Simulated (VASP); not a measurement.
# InBi (P4/nmm) in VASP: further runs, part 2 of 2

VASP 6.6.1. The steps go on from the part before.

### 3 Relaxation of cell and atoms, PBE

This run uses another cell than the first one, of 31.25 Å³/atom, 1.050 times its volume.

INCAR reads:

```
SYSTEM = InBi
ALGO = Normal
EDIFF = 1E-7
EDIFFG = -0.005
ENCUT = 520
GGA = PE
IBRION = 2
ISIF = 3
ISMEAR = 0
LASPH = .True.
LCHARG = .False.
LREAL = .False.
LWAVE = .False.
NELM = 120
NSW = 60
POTIM = 0.3
PREC = Accurate
SIGMA = 0.1
```

KPOINTS reads:

```
k-points
0
Gamma
  7 7 7
  0 0 0
```

POSCAR reads:

```
InBi                                    
1.0
    4.9663836266      0.0000000000      0.0000000000
   -0.0000000000      4.9663836266      0.0000000000
   -0.0000000000     -0.0000000000      5.0675921731
  In              Bi            
     2     2
Direct
     0.0000000000000000    0.0000000000000000    1.0000000000000000
     0.5000000000000000    0.5000000000000000    1.0000000000000000
     0.0000000000000000    0.5000000000000000    0.3853852676146871
     0.5000000000000000    0.0000000000000000    0.6146147323853133
```

Potentials or basis: VASP PAW PBE potentials, release 64 (In_d, Bi_d).

Run with:

```bash
$ cat potpaw_PBE.64/In_d/POTCAR potpaw_PBE.64/Bi_d/POTCAR > POTCAR
$ mpirun -np 1 vasp_std > vasp.out
```

Wall time 2.7 min (1 thread of Intel Xeon 6975P-C (Granite Rapids), shared host); peak memory 0.33 GiB.

The run converged. Its results:

```
Free energy                            : -12.9268 eV
Relaxed volume                         : 31.21 Å³/atom
Relaxed cell                           : a = 4.964 Å, b = 4.964 Å, c = 5.067 Å, α = 90.00°, β = 90.00°, γ = 90.00°
Space group after relaxing (to 0.05 Å) : P4/nmm (No. 129)
Energy gained by relaxing              : 0.0 meV/atom
Ionic steps                            : 5
Pressure after relaxing                : 0.0 GPa
Band gap on the k mesh                 : none (metal or under the smearing width)
```

Final structure:
```xyz
4
Lattice="4.9639 0.0000 0.0000 0.0000 4.9639 0.0000 0.0000 0.0000 5.0668" Properties=species:S:1:pos:R:3 pbc="T T T"
In    0.0000    0.0000    0.0000
In    2.4820    2.4820    0.0000
Bi    0.0000    2.4820    1.9526
Bi    2.4820    0.0000    3.1142
```

Levels at points of the mesh, in eV from the Fermi level:
| k point | band 25 | band 26 | band 27 | band 28 | band 29 | band 30 | band 31 | band 32 |
| --- | --- | --- | --- | --- | --- | --- | --- | --- |
| (0.00, 0.00, 0.00) | -3.09 | -2.61 | -1.99 | 0.63 | 1.11 | 1.11 | 2.93 | 2.93 |

Caveat: spin-orbit coupling is left out, which moves the levels of the heavy elements.

### 4 Relaxation of cell and atoms, PBE

This run uses another cell than the first one, of 28.10 Å³/atom, 0.945 times its volume.

INCAR reads:

```
SYSTEM = CdSe
ALGO = Normal
EDIFF = 1E-6
EDIFFG = -0.01
ENCUT = 520
GGA = PE
IBRION = 2
ISIF = 3
ISMEAR = 0
LASPH = .True.
LCHARG = .False.
LREAL = .False.
LWAVE = .False.
NELM = 120
NSW = 90
PREC = Accurate
SIGMA = 0.1
```

KPOINTS reads:

```
k-points
0
Gamma
  7 7 4
  0 0 0
```

POSCAR reads:

```
CdSe
1.0
    4.3000000000      0.0000000000      0.0000000000
   -2.1500000000      3.7239092400      0.0000000000
    0.0000000000      0.0000000000      7.0200000000
Cd Se
2 2
Direct
    0.3333333300      0.6666666700      0.0000000000
    0.6666666700      0.3333333300      0.5000000000
    0.3333333300      0.6666666700      0.3850000000
    0.6666666700      0.3333333300      0.8850000000
```

Potentials or basis: VASP PAW PBE potentials, release 64 (Cd, Se).

Run with:

```bash
$ cat potpaw_PBE.64/Cd/POTCAR potpaw_PBE.64/Se/POTCAR > POTCAR
$ mpirun -np 1 vasp_std > vasp.out
```

Run time: 1.8 min. Hardware: 1 thread of Intel Xeon 6975P-C (Granite Rapids), shared host; peak memory 0.26 GiB.

The run converged. Its results:

| Item | Value |
| --- | --- |
| Free energy | -10.9937 eV |
| Relaxed volume | 29.92 Å³/atom |
| Relaxed cell | a = 4.391 Å, b = 4.391 Å, c = 7.168 Å, α = 90.00°, β = 90.00°, γ = 120.00° |
| Space group after relaxing (to 0.05 Å) | P6_3mc (No. 186) |
| Energy gained by relaxing | 22.4 meV/atom |
| Ionic steps | 9 |
| Pressure after relaxing | 0.0 GPa |
| Largest force after relaxing | 0.007 eV/Å |
| Band gap on the k mesh | 0.53 eV, direct |

Forces on the atoms (eV/Å):
```
Cd   0.000  0.000  0.007
Cd   0.000  0.000  0.007
Se   0.000  0.000 -0.007
Se   0.000  0.000 -0.007
```

Step by step:
```tsv
step	energy change (eV)	largest force (eV/Å)	pressure (GPa)	volume (Å³)
1	0.0000	0.2912	3.33	112.41
2	-0.0787	0.0482	-0.89	122.18
3	-0.0854	0.0925	-0.09	119.88
4	-0.0853	0.0956	-0.01	119.73
5	-0.0867	0.0650	0.04	119.56
6	-0.0876	0.0140	0.14	119.30
7	-0.0886	0.0100	0.02	119.61
8	-0.0892	0.0032	-0.15	120.05
9	-0.0895	0.0074	0.01	119.67
```

Final structure:
```cif
data_structure
_symmetry_space_group_name_H-M 'P 1'
_symmetry_Int_Tables_number 1
_cell_length_a 4.3907
_cell_length_b 4.3907
_cell_length_c 7.1676
_cell_angle_alpha 90.000
_cell_angle_beta 90.000
_cell_angle_gamma 120.000
_cell_volume 119.67
loop_
_atom_site_label
_atom_site_type_symbol
_atom_site_fract_x
_atom_site_fract_y
_atom_site_fract_z
_atom_site_occupancy
Cd1 Cd 0.33333 0.66667 0.00452 1
Cd2 Cd 0.66667 0.33333 0.50452 1
Se1 Se 0.33333 0.66667 0.38048 1
Se2 Se 0.66667 0.33333 0.88048 1
```

Levels at points of the mesh, in eV from the valence-band top:
```
           k point  band 15  band 16  band 17  band 18  band 19  band 20  band 21  band 22
(0.00, 0.00, 0.00)    -0.68    -0.04     0.00     0.00     0.53     2.13     5.85     5.85
(0.00, 0.00, 0.50)    -0.35    -0.35    -0.35    -0.35     2.25     2.25     5.75     5.75
```

### 5 Relaxation of cell and atoms, PBE

This run uses another cell than the first one, of 29.92 Å³/atom, 1.006 times its volume.

Changes to INCAR since step 4:

```diff
@@ -2,4 +2,4 @@
 ALGO = Normal
-EDIFF = 1E-6
-EDIFFG = -0.01
+EDIFF = 1E-7
+EDIFFG = -0.005
 ENCUT = 520
@@ -14,3 +14,4 @@
 NELM = 120
-NSW = 90
+NSW = 60
+POTIM = 0.3
 PREC = Accurate
```

KPOINTS is that of step 4.

POSCAR reads:

```
CdSe                                    
1.0
    4.3907021826      0.0000000000      0.0000000000
   -2.1953510913      3.8024596345     -0.0000000000
   -0.0000000000      0.0000000000      7.1676386370
  Cd              Se            
     2     2
Direct
     0.3333333300000021    0.6666666699999979    0.0045154949241274
     0.6666666699999979    0.3333333300000021    0.5045154949241274
     0.3333333300000021    0.6666666699999979    0.3804845050758706
     0.6666666699999979    0.3333333300000021    0.8804845050758706
```

Run with:

```bash
$ cat potpaw_PBE.64/Cd/POTCAR potpaw_PBE.64/Se/POTCAR > POTCAR
$ mpirun -np 1 vasp_std > vasp.out
```

Wall time 38 s (1 thread of Intel Xeon 6975P-C (Granite Rapids), shared host); peak memory 0.28 GiB.

The run converged. Its results:

```yaml
Free_energy: -10.9940 eV
Relaxed_volume: 29.92 Å³/atom
Relaxed_cell: a = 4.391 Å, b = 4.391 Å, c = 7.167 Å, α = 90.00°, β = 90.00°, γ = 120.00°
Space_group_after_relaxing_to_0.05_Å: P6_3mc (No. 186)
Energy_gained_by_relaxing: 0.0 meV/atom
Ionic_steps: 2
Pressure_after_relaxing: 0.0 GPa
Largest_force_after_relaxing: 0.004 eV/Å
Band_gap_on_the_k_mesh: 0.53 eV, direct
```

Forces on the atoms (eV/Å):
```
Cd   0.000  0.000  0.004
Cd   0.000  0.000  0.004
Se   0.000  0.000 -0.004
Se   0.000  0.000 -0.004
```

Final structure:
```
Cd Se
1.0
     4.39127    0.00000    0.00000
    -2.19563    3.80295    0.00000
     0.00000    0.00000    7.16676
Cd Se
2 2
Direct
  0.33333 0.66667 0.00455
  0.66667 0.33333 0.50455
  0.33333 0.66667 0.38045
  0.66667 0.33333 0.88045
```

Levels at points of the mesh, in eV from the valence-band top:
```
           k point  band 14  band 15  band 16  band 17  band 18  band 19  band 20  band 21  band 22
(0.00, 0.00, 0.00)    -0.68    -0.68    -0.04     0.00     0.00     0.53     2.13     5.85     5.85
(0.00, 0.00, 0.50)    -2.51    -0.35    -0.35    -0.35    -0.35     2.25     2.25     5.75     5.75
```

### 6 Relaxation of cell and atoms, PBE

This run uses another cell than the first one, of 32.42 Å³/atom, 1.090 times its volume.

INCAR reads:

```
SYSTEM = MgTe
ALGO = Normal
EDIFF = 1E-6
EDIFFG = -0.01
ENCUT = 520
GGA = PE
IBRION = 2
ISIF = 3
ISMEAR = 0
LASPH = .True.
LCHARG = .False.
LREAL = .False.
LWAVE = .False.
NELM = 120
NSW = 90
PREC = Accurate
SIGMA = 0.1
```

KPOINTS is that of step 5.

POSCAR reads:

```
MgTe
1.0
    4.5200000000      0.0000000000      0.0000000000
   -2.2600000000      3.9144348300      0.0000000000
    0.0000000000      0.0000000000      7.3300000000
Mg Te
2 2
Direct
    0.3333333300      0.6666666700      0.0000000000
    0.6666666700      0.3333333300      0.5000000000
    0.3333333300      0.6666666700      0.3850000000
    0.6666666700      0.3333333300      0.8850000000
```

Potentials or basis: VASP PAW PBE potentials, release 64 (Mg, Te).

Run with:

```bash
$ cat potpaw_PBE.64/Mg/POTCAR potpaw_PBE.64/Te/POTCAR > POTCAR
$ mpirun -np 1 vasp_std > vasp.out
```

Wall time 65 s (1 thread of Intel Xeon 6975P-C (Granite Rapids), shared host); peak memory 0.28 GiB.

It converged, with:

| Quantity | Value |
| --- | --- |
| Free energy | -12.8115 eV |
| Relaxed volume | 34.49 Å³/atom |
| Relaxed cell | a = 4.609 Å, b = 4.609 Å, c = 7.500 Å, α = 90.00°, β = 90.00°, γ = 120.00° |
| Space group after relaxing (to 0.05 Å) | P6_3mc (No. 186) |
| Energy gained by relaxing | 17.9 meV/atom |
| Ionic steps | 8 |
| Pressure after relaxing | 0.0 GPa |
| Largest force after relaxing | 0.008 eV/Å |
| Band gap on the k mesh | 2.36 eV, direct |

Forces on the atoms (eV/Å):
```
Mg   0.000  0.000 -0.008
Mg   0.000  0.000 -0.008
Te   0.000  0.000  0.008
Te   0.000  0.000  0.008
```

The path:
```
step  energy change (eV)  largest force (eV/Å)  pressure (GPa)  volume (Å³)
   1              0.0000                0.2351            2.40       129.69
   2             -0.0667                0.0600           -0.29       139.03
   3             -0.0676                0.0759           -0.04       138.00
   4             -0.0687                0.0545           -0.01       137.88
   5             -0.0700                0.0133            0.08       137.54
   6             -0.0707                0.0113            0.05       137.67
   7             -0.0714                0.0076           -0.04       137.97
   8             -0.0714                0.0077           -0.02       137.96
```

Final structure:
```
CELL_PARAMETERS angstrom
4.60875 0.00000 0.00000
-2.30438 3.99130 0.00000
0.00000 0.00000 7.50012
ATOMIC_POSITIONS crystal
Mg 0.33333 0.66667 0.00442
Mg 0.66667 0.33333 0.50442
Te 0.33333 0.66667 0.38058
Te 0.66667 0.33333 0.88058
```

Levels at points of the mesh, in eV from the valence-band top:
```csv
k point,band 6,band 7,band 8,band 9,band 10,band 11
"(0.00, 0.00, 0.00)",0.00,0.00,0.00,2.36,2.93,5.25
"(0.00, 0.00, 0.50)",-0.25,-0.25,-0.25,3.38,3.38,5.51
```

Caveat: spin-orbit coupling is left out, which moves the levels of the heavy elements. PBE usually gives volumes a little too large and moduli too small.

### 7 The runs side by side

| potentials or basis | k mesh | gap on the mesh (eV) | pressure (GPa) | relaxed volume (Å³/atom) |
| --- | --- | --- | --- | --- |
| VASP PAW PBE potentials, release 64 (In_d, Bi_d) | 7 × 7 × 7 | none | 0.0 | 31.21 |
| VASP PAW PBE potentials, release 64 (Cd, Se) | 7 × 7 × 4 | 0.53 | 0.0 | 29.92 |
| VASP PAW PBE potentials, release 64 (Mg, Te) | 7 × 7 × 4 | 2.36 | 0.0 | 34.49 |

Alike in all rows: task relaxation of cell and atoms; level PBE; no spin polarisation; cell relaxed; cutoff (eV) 520; smearing gaussian 0.1 eV.

Caveats: spin-orbit coupling is left out, which moves the levels of the heavy elements (some runs).

Total energies depend on the potentials used, so only differences within one code and one set of settings carry meaning.
